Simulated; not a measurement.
# TlBiTe2: equation of state with LDA

The system is TlBiTe2.

```
Bi Tl Te
1.0
     2.26333    1.30673    7.70588
    -2.26333    1.30673    7.70588
     0.00000   -2.61347    7.70588
Bi Tl Te
1 1 2
Cartesian
  0.0000 0.0000 11.5588
  0.0000 0.0000 0.0000
  0.0000 0.0000 5.7794
  0.0000 0.0000 17.3382
```

```yaml
Program: an electronic-structure code
Task: equation of state
Functional: LDA
Potentials_or_basis: built-in PAW
Cutoff: 420 eV
Density_cutoff: 1680 eV
k_mesh: 7 × 7 × 7
Occupations: fermi-dirac, width 0.05 eV
Spin: no spin polarisation
```

- Equilibrium volume: 31.84 Å³/atom (rough: see the caveat)
- Bulk modulus at fixed shape and positions: 49 GPa (rough)

Energy against volume, from the lowest point:
```
volume (Å³/atom)  energy (meV/atom)
          32.135               0.00
          32.819               3.98
          33.502              11.77
          34.186              22.92
          34.870              37.05
          35.553              53.80
          36.237              72.88
```

All runs of the series together: 50 s on 2 threads of Arm Neoverse V1, with other jobs on the host.

Caveat: the minimum lies near or beyond the end of the volumes run; the cell was scaled at fixed shape and fractional positions, which overstates the stiffness of a crystal with free parameters, most of all of layers and chains.
